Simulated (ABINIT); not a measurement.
Crystal: GaAs.

```
As Ga
1.0
     3.99359    0.00000    0.00000
    -1.99680    3.45855    0.00000
     0.00000    0.00000    6.58611
As Ga
2 2
Direct
  0.66667 0.33333 0.87402
  0.33333 0.66667 0.37402
  0.66667 0.33333 0.49998
  0.33333 0.66667 0.99998
```

Measurements of this composition are mostly on another form, of space group No. 216.

Base run:

| Item | Value |
| --- | --- |
| Program | ABINIT 10.8.3 (patched build) |
| Functional | LDA |
| Potentials or basis | PseudoDojo NC SR LDA v0.4.1 standard |
| Cutoff | 980 eV |
| k mesh | 6 × 6 × 3 |
| Occupations | fermi-dirac, width 0.05 eV |
| Spin | no spin polarisation |

Its results: band gap on the k mesh 0.23 eV, direct; largest force 0.004 eV/Å.

The run is repeated on the same cell with these changes: functional from LDA to PBEsol; potentials or basis from PseudoDojo NC SR LDA v0.4.1 standard to PseudoDojo NC SR PBEsol v0.4.1 standard; cutoff from 980 eV to 1034 eV. What comes out?

Band gap on the k mesh 0.39 eV, direct; largest force 0.010 eV/Å.

Wall times with 4 atoms in the input: PBEsol single point, 58 s on 4 MPI ranks of Arm Neoverse V1; LDA single point, 4 min on one thread of Intel Xeon at 2.7 GHz. Launch command of the longer: `abinit run.abi > log 2>&1`. This isn't a like-for-like benchmark. The hosts were shared, so the times are rough.
